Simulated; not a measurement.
Density of states of VH2 (Fm-3m, a = 4.210 Å, b = 4.210 Å, c = 4.210 Å, α = 90.00°, β = 90.00°, γ = 90.00°), in states per eV and primitive cell, averaged over bins of 0.3 eV. All numbers below come from DFT PBE, scalar-relativistic, plane waves, PAW.

Plane waves to 420 eV, a k mesh through Γ of 16×16×16 on the computed 3-atom cell and Gaussian smearing (0.10 eV); no spin polarisation.

The cell is relaxed at this level. The states (both spins) are summed by tetrahedra on a 24×24×24 mesh at the self-consistent density. Energies are bin centres; the table starts no lower than −8 eV and ends at 6 eV, or lower where the solved bands end.

It is a metal at this level.

| E − E_F (eV) | total | V 3d | H 1s | V 4s | V 3p |
| --- | --- | --- | --- | --- | --- |
| -7.90 | 0.62 | 0.15 | 0.36 | 0.09 | 0.01 |
| -7.60 | 0.62 | 0.15 | 0.37 | 0.08 | 0.01 |
| -7.30 | 0.62 | 0.16 | 0.37 | 0.06 | 0.01 |
| -7.00 | 0.63 | 0.18 | 0.38 | 0.05 | 0.02 |
| -6.70 | 0.72 | 0.24 | 0.43 | 0.03 | 0.02 |
| -6.40 | 1.02 | 0.48 | 0.52 | 0.01 | 0.01 |
| -6.10 | 2.09 | 0.72 | 1.30 | 0.01 | 0.05 |
| -5.80 | 1.90 | 0.58 | 1.25 | 0.00 | 0.05 |
| -5.50 | 0.81 | 0.34 | 0.45 | 0.00 | 0.01 |
| -5.20 | 0.48 | 0.24 | 0.23 | 0.00 | 0.01 |
| -4.90 | 0.33 | 0.18 | 0.15 | 0.00 | 0.00 |
| -4.60 | 0.24 | 0.14 | 0.10 | 0.00 | 0.00 |
| -4.30 | 0.18 | 0.11 | 0.07 | 0.00 | 0.00 |
| -4.00 | 0.14 | 0.08 | 0.05 | 0.00 | 0.00 |
| -3.70 | 0.12 | 0.08 | 0.04 | 0.00 | 0.00 |
| -3.40 | 0.22 | 0.18 | 0.03 | 0.01 | 0.00 |
| -3.10 | 0.34 | 0.29 | 0.03 | 0.02 | 0.00 |
| -2.80 | 0.58 | 0.52 | 0.03 | 0.02 | 0.00 |
| -2.50 | 0.77 | 0.69 | 0.02 | 0.01 | 0.00 |
| -2.20 | 0.77 | 0.71 | 0.02 | 0.01 | 0.00 |
| -1.90 | 0.77 | 0.72 | 0.01 | 0.01 | 0.00 |
| -1.60 | 0.77 | 0.73 | 0.01 | 0.01 | 0.00 |
| -1.30 | 0.79 | 0.75 | 0.01 | 0.01 | 0.00 |
| -1.00 | 0.96 | 0.93 | 0.00 | 0.01 | 0.00 |
| -0.70 | 1.93 | 1.90 | 0.00 | 0.00 | 0.00 |
| -0.40 | 1.28 | 1.27 | 0.00 | 0.00 | 0.00 |
| -0.10 | 1.27 | 1.25 | 0.00 | 0.00 | 0.00 |
| 0.20 | 1.95 | 1.90 | 0.02 | 0.01 | 0.00 |
| 0.50 | 1.98 | 1.92 | 0.02 | 0.02 | 0.00 |
| 0.80 | 1.79 | 1.75 | 0.01 | 0.01 | 0.00 |
| 1.10 | 2.16 | 2.11 | 0.02 | 0.00 | 0.00 |
| 1.40 | 3.40 | 3.34 | 0.03 | 0.01 | 0.00 |
| 1.70 | 1.90 | 1.83 | 0.05 | 0.01 | 0.00 |
| 2.00 | 1.10 | 0.96 | 0.10 | 0.02 | 0.00 |
| 2.30 | 0.88 | 0.70 | 0.13 | 0.02 | 0.00 |
| 2.60 | 0.68 | 0.49 | 0.14 | 0.02 | 0.00 |
| 2.90 | 0.48 | 0.31 | 0.12 | 0.02 | 0.00 |
| 3.20 | 0.26 | 0.16 | 0.09 | 0.01 | 0.00 |
| 3.50 | 0.10 | 0.04 | 0.05 | 0.00 | 0.00 |
| 3.80 | 0.48 | 0.25 | 0.16 | 0.04 | 0.00 |
| 4.10 | 0.86 | 0.44 | 0.25 | 0.12 | 0.00 |
| 4.40 | 1.00 | 0.50 | 0.31 | 0.15 | 0.00 |
| 4.70 | 0.83 | 0.39 | 0.31 | 0.08 | 0.00 |
| 5.00 | 0.95 | 0.43 | 0.41 | 0.06 | 0.00 |
| 5.30 | 0.95 | 0.42 | 0.45 | 0.03 | 0.00 |
| 5.60 | 0.51 | 0.21 | 0.25 | 0.01 | 0.00 |

The columns after the total are the Löwdin projections on the occupied valence shells of the potentials. The rest of the total lies in shells that are empty in the free atom, which aren't projected, and between the atoms.

A ferromagnetic start lost its moments in a first run, so spin was left out; other magnetic orders weren't tried.

Timing: 3 timed runs behind this took 4.1 to 16 s of wall time each, on one thread (processor not recorded). Of these: PBE single point, 16 s. The program was a development build.
